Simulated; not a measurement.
Wanted: the native input for a run.

```yaml
Task: relaxation of cell and atoms
Functional: PBEsol
Potentials_or_basis: all-electron LAPW, scalar-relativistic
Basis_error_allowed: 0.001 eV/atom
k_mesh: 12 × 12 × 12
Occupations: fermi-dirac, width 0.05 eV
Spin: no spin polarisation
Target_pressure: 30 GPa
```

The system is Zn.

```
Zn
1.0
     0.00000    1.96478    1.96478
     1.96478    0.00000    1.96478
     1.96478    1.96478    0.00000
Zn
1
Direct
  0.00000 0.00000 0.00000
```

This isn't the form of Zn at room conditions, which is hcp.

These files were run (other wordings do the same):

input.yaml

```yaml
crystal:
  lattice:
    - [0.0, 1.964776, 1.964776]
    - [1.964776, 0.0, 1.964776]
    - [1.964776, 1.964776, 0.0]
  atoms:
    - { symbol: Zn, position: [0.0, 0.0, 0.0] }
kpoints:
  mp_grid: { grid: [12, 12, 12] }
scf:
  occupations: { method: fermi_dirac, width: 0.05 }
hamiltonian:
  xc: pbesol
  pseudopotentials: { kind: all_electron, lapw: { basis_error: 0.001 } }
output:
  forces: true
  stress: true
relax:
  f_tol: 0.005
  max_steps: 60
  cell: { p_target: 30 }
```

Potentials or basis: all-electron LAPW, scalar-relativistic.

The run is started by

```console
$ dft run input.yaml --threads 1 --pin off --max-ram 3072MiB --backend cpu --events-out ev --progress --plain --runs-dir out
```

Results of the run:

The relaxed volume is 11.54 Å³/atom and the relaxed cell is a = 2.537 Å, b = 2.537 Å, c = 2.537 Å, α = 60.00°, β = 60.00°, γ = 60.00°. The space group after relaxing (to 0.05 Å) is Fm-3m (No. 225), the energy change on relaxing (the enthalpy is what falls) is +175.9 meV/atom and the ionic steps are 6. The pressure after relaxing is 30.0 GPa.

Caveat: the volume moved by over 15 %.

It took 15 s on 1 thread of Arm Neoverse V2 (shared host), peak memory 0.26 GiB.
